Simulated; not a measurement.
Cu: the effect of functional

Cu:

```
CELL_PARAMETERS angstrom
2.58380 0.00000 0.00000
-1.29190 2.23763 0.00000
0.00000 0.00000 4.19323
ATOMIC_POSITIONS crystal
Cu 0.66667 0.33333 0.75000
Cu 0.33333 0.66667 0.25000
```

This isn't the form of Cu at room conditions, which is fcc.

The cell isn't the ideal one: volume scaled by 1.06.

Alike in all runs:

- Program: an electronic-structure code
- Task: single point
- Potentials or basis: all-electron LAPW, scalar-relativistic
- Cutoff: 290 eV (chosen from the basis error)
- Basis error allowed: 0.001 eV/atom
- k mesh: 12 × 12 × 7
- Occupations: fermi-dirac, width 0.05 eV
- Spin: no spin polarisation

```csv
functional,pressure (GPa)
LDA,-15.2
PBEsol,?
r2SCAN,-7.8
```

Task: What does the run with functional PBEsol give?

Result: Pressure -9.4 GPa.

Timing: 3 timed runs behind this (inputs of 2 atoms) took 9.9 to 12 s of wall time each, on one thread of AMD EPYC 7R43 (Zen 3). The hosts were shared with other jobs. The program was a development build.
